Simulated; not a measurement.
A plane-wave DFT run (scalar-relativistic PAW potentials unless the input names others): input and command.

```yaml
crystal:
  lattice:
    - [-2.4922474725, 0.0, 0.0]
    - [-1.2461237362, -2.1583496237, 0.0]
    - [0.0, 0.0, 18.1001612406]
  atoms:
    - { symbol: Co, position: [0.3333333333, 0.3333333333, 0.6128131121], spin: 1.84 }
    - { symbol: Co, position: [0.3333333333, 0.3333333333, 0.1671389519], spin: 1.84 }
    - { symbol: Co, position: [0.3333333333, 0.3333333333, 0.389976032], spin: 1.84 }
    - { symbol: Co, position: [0.6666666667, 0.6666666667, 0.0557204119], spin: 1.84 }
    - { symbol: Co, position: [0.6666666667, 0.6666666667, 0.278557492], spin: 1.84 }
    - { symbol: Co, position: [0.6666666667, 0.6666666667, 0.5013945721], spin: 1.84 }
basis:
  ecutwfc: 420
kpoints:
  mp_grid: { grid: [27, 27, 5] }
hamiltonian:
  xc: pbe
scf:
  occupations: { method: gaussian, width: 0.15 }
  convergence: { dr2_threshold: 1.0e-20 }
  max_iter: 75
output:
  forces: true
  eigenvalues: true
  stress: true
magnetization:
  spin_polarized: true
```

```bash
dft run input.yaml --threads 2 --pin off --max-ram 5120MiB --backend cpu --events-out ev --progress --plain --runs-dir out
```

Abridged log:
```
Basis set: ecut = 420 eV, 1843 PW (Γ), exchange–correlation on 36×36×250 points (8 copies of the dense FFT grid, shifted against one another)
Bands: 68, of which v1, the nominal top of the filled ones, is band 51 counted from 1 (50 counted from 0)
Symmetry: 12 space group operations
k-points: 347 of 3645
SCF iter   1: F=—  HF=-30753.144886 eV  |F-HF|=—  |Δ(HF+E_count)|=         —  Δρ=7.40e-2 (↑2.46e-2 ↓7.40e-2) dr2=1.06e1  dr2_m=9.63e-1  M=10.673 μB ∫|m|=11.042 μB  β_m=0.30  ethr=3.10e-3  ⟨swp⟩=7.0  Hψ=191027  notcnv=0  defer=1044
Mixer restart at iter 1: flushing history
spin=Collinear: LDOS preconditioning applied to the charge; magnetization (m = ρ↑ − ρ↓) channel mixes plain (no charge-response kernel on spin).
SCF iter   2: F=—  HF=-30751.485324 eV  |F-HF|=—  |Δ(HF+E_count)|=    1.66e0  Δρ=2.99e-2 (↑2.99e-2 ↓2.37e-2) dr2=5.86e-1  dr2_m=5.72e-1  M=10.592 μB ∫|m|=11.151 μB  β_m=0.33  ethr=3.10e-3  ⟨swp⟩=2.2  Hψ=79660  notcnv=0  defer=4222
SCF iter   3: F=—  HF=-30753.392075 eV  |F-HF|=—  |Δ(HF+E_count)|=    1.91e0  Δρ=1.61e-2 (↑1.61e-2 ↓1.42e-2) dr2=1.23e-1  dr2_m=1.90e-1  M=10.422 μB ∫|m|=11.096 μB  β_m=0.48  ethr=5.75e-4  ⟨swp⟩=2.1  Hψ=76150  notcnv=0  defer=4240
SCF iter   4: F=—  HF=-30755.119078 eV  |F-HF|=—  |Δ(HF+E_count)|=    1.73e0  Δρ=6.59e-3 (↑6.59e-3 ↓4.17e-3) dr2=8.91e-2  dr2_m=7.62e-3  M=10.123 μB ∫|m|=11.011 μB  β_m=0.57  ethr=1.20e-4  ⟨swp⟩=3.0  Hψ=104610  notcnv=0  defer=4240
SCF iter   5: F=—  HF=-30755.398793 eV  |F-HF|=—  |Δ(HF+E_count)|=   2.80e-1  Δρ=4.01e-3 (↑3.73e-3 ↓4.01e-3) dr2=3.85e-2  dr2_m=2.43e-3  M=10.012 μB ∫|m|=10.976 μB  β_m=0.74  ethr=8.74e-5  ⟨swp⟩=2.0  Hψ=74740  notcnv=0  defer=4174
SCF iter   6: F=—  HF=-30755.474673 eV  |F-HF|=—  |Δ(HF+E_count)|=   7.59e-2  Δρ=2.11e-3 (↑2.11e-3 ↓1.63e-3) dr2=7.46e-3  dr2_m=5.63e-4  M=9.954 μB ∫|m|=10.966 μB  β_m=0.76  ethr=3.77e-5  ⟨swp⟩=2.5  Hψ=86489  notcnv=0  defer=4264
SCF iter   7: F=—  HF=-30755.480045 eV  |F-HF|=—  |Δ(HF+E_count)|=   5.37e-3  Δρ=1.09e-3 (↑5.79e-4 ↓1.09e-3) dr2=2.38e-3  dr2_m=1.18e-4  M=9.927 μB ∫|m|=10.959 μB  β_m=0.66  ethr=7.31e-6  ⟨swp⟩=2.2  Hψ=85535  notcnv=0  defer=4259
SCF iter   8: F=—  HF=-30755.479842 eV  |F-HF|=—  |Δ(HF+E_count)|=   2.03e-4  Δρ=2.42e-4 (↑2.42e-4 ↓1.53e-4) dr2=4.67e-5  dr2_m=2.64e-5  M=9.924 μB ∫|m|=10.961 μB  β_m=0.78  ethr=2.33e-6  ⟨swp⟩=2.1  Hψ=67391  notcnv=0  defer=4281
   ...
SCF iter  46: F=-30755.479855 eV  HF=-30755.479855 eV  |F-HF|=7.28e-12  |Δ(HF+E_count)|=  5.46e-11  Δρ=7.42e-11 (↑7.42e-11 ↓7.32e-11) dr2=1.25e-17  dr2_m=1.60e-18  M=9.924 μB ∫|m|=10.963 μB  β_m=0.50  ethr=9.19e-19 (applied; sched 1.00e-12)  ⟨swp⟩=1.3  Hψ=48921  notcnv=0  defer=4446
SCF iter  47: F=-30755.479855 eV  HF=-30755.479855 eV  |F-HF|=3.64e-11  |Δ(HF+E_count)|=  1.09e-11  Δρ=5.30e-11 (↑2.43e-11 ↓5.30e-11) dr2=1.84e-18  dr2_m=1.19e-18  M=9.924 μB ∫|m|=10.963 μB  β_m=0.75  ethr=9.19e-19 (applied; sched 1.00e-12)  ⟨swp⟩=1.1  Hψ=47330  notcnv=0  defer=4446
SCF iter  48: F=-30755.479855 eV  HF=-30755.479855 eV  |F-HF|=1.09e-11  |Δ(HF+E_count)|=  1.82e-11  Δρ=1.98e-11 (↑1.68e-11 ↓1.98e-11) dr2=1.85e-18  dr2_m=3.43e-20  M=9.924 μB ∫|m|=10.963 μB  β_m=0.63  ethr=9.19e-19 (applied; sched 1.00e-12)  ⟨swp⟩=1.1  Hψ=47353  notcnv=0  defer=4446
SCF iter  49: F=-30755.479855 eV  HF=-30755.479855 eV  |F-HF|=4.37e-11  |Δ(HF+E_count)|=  2.55e-11  Δρ=1.66e-11 (↑1.12e-11 ↓1.66e-11) dr2=7.12e-19  dr2_m=2.62e-20  M=9.924 μB ∫|m|=10.963 μB  β_m=0.59  ethr=9.19e-19 (applied; sched 1.00e-12)  ⟨swp⟩=1.1  Hψ=47467  notcnv=0  defer=4446
SCF iter  50: F=-30755.479855 eV  HF=-30755.479855 eV  |F-HF|=3.64e-11  |Δ(HF+E_count)|=  1.09e-11  Δρ=4.39e-12 (↑2.14e-12 ↓4.39e-12) dr2=2.32e-20  dr2_m=4.04e-21  M=9.924 μB ∫|m|=10.963 μB  β_m=0.80  ethr=9.19e-19 (applied; sched 1.00e-12)  ⟨swp⟩=1.1  Hψ=47895  notcnv=0  defer=4446
SCF iter  51: F=-30755.479855 eV  HF=-30755.479855 eV  |F-HF|=1.09e-11  |Δ(HF+E_count)|=  7.28e-12  Δρ=1.59e-12 (↑1.29e-12 ↓1.59e-12) dr2=1.05e-20  dr2_m=9.91e-22  M=9.924 μB ∫|m|=10.963 μB  β_m=0.80  ethr=9.19e-19 (applied; sched 1.00e-12)  ⟨swp⟩=1.1  Hψ=47653  notcnv=0  defer=4446
SCF iter  52: F=-30755.479855 eV  HF=-30755.479855 eV  |F-HF|=7.28e-12  |Δ(HF+E_count)|=  7.28e-12  Δρ=1.87e-12 (↑1.43e-12 ↓1.87e-12) dr2=1.14e-20  dr2_m=2.03e-22  M=9.924 μB ∫|m|=10.963 μB  β_m=0.78  ethr=9.19e-19 (applied; sched 1.00e-12)  ⟨swp⟩=1.1  Hψ=47547  notcnv=0  defer=4446
SCF iter  53: F=-30755.479855 eV  HF=-30755.479855 eV  |F-HF|=2.18e-11  |Δ(HF+E_count)|=  3.64e-11  Δρ=2.16e-12 (↑5.76e-13 ↓2.16e-12) dr2=5.37e-21  dr2_m=5.95e-22  M=9.924 μB ∫|m|=10.963 μB  ethr=1.00e-12  ⟨swp⟩=9.6  Hψ=168377  notcnv=0
SCF 1 converged in 53 iterations: F = -30755.479855 eV  dr2 = 5.37e-21
at 3 of the mixer's solves, the last at iteration 39, it left a direction of its history that read negative out of its fit and stepped the other way along it
SCF converged after 53 iterations
Magnetization: 9.9245 μB (55.9622 up, 46.0378 down)
Absolute magnetization: 10.9662 μB (∫|ρ↑−ρ↓|, with the PAW one-centre terms)
Spin contamination: 0.2058 ħ² per cell (⟨S²⟩ above its minimum at these occupations)
Per-site moments (μB) at R_I (Å): [(1.79596724, 1.02192538), (1.71588003, 1.02192538), (1.67562442, 1.02192538), (1.79596724, 1.02192538), (1.67562442, 1.02192538), (1.71588003, 1.02192538)]
Free energy (F): -30755.479855 eV
Harris-Foulkes:  -30755.479855 eV  (|F-HF|=2.18e-11)
Internal energy: -30755.416728 eV  (E = F + TS)
E sigma→0 (E₀):  -30755.448291 eV
Entropy (-TS):   -0.063128 eV (-10.521 meV/atom)
Fermi energy:    10.976987 eV
--- Forces (eV/Å), atoms counted from 1 ---
  atom   1  Co     0.00000000     0.00000000    -0.33130694
  atom   2  Co     0.00000000     0.00000000    -0.45120756
  atom   3  Co     0.00000000     0.00000000    -0.21998022
  atom   4  Co     0.00000000     0.00000000     0.33130694
  atom   5  Co     0.00000000     0.00000000     0.21998022
  atom   6  Co     0.00000000     0.00000000     0.45120756
--- Stress (GPa, compression-positive) ---
       -2.908012       0.000000       0.000000
        0.000000      -2.908012       0.000000
        0.000000       0.000000      -1.740784
  P = ⅓ Tr σ = -2.5189 GPa (-25.189 kbar)
```

One setting here is needlessly strict: a threshold far tighter than needed (scf.convergence.dr2_threshold: not typed → 1e-20). It leaves the result as it was and can only cost iterations: the run converged in 53 SCF iterations (reference: 13) with an energy at zero smearing within 0.01 meV/atom of the reference's, pressure -2.52 GPa, largest force 0.451 eV/Å, no gap on the mesh. A reference run from the same start on usual settings converged with pressure -2.52 GPa, largest force 0.451 eV/Å, no gap on the mesh.

It took 3.2 min on 2 threads of AMD EPYC 9R45 96-Core Processor (Zen 5), on a shared host, peak memory 2.8 GiB.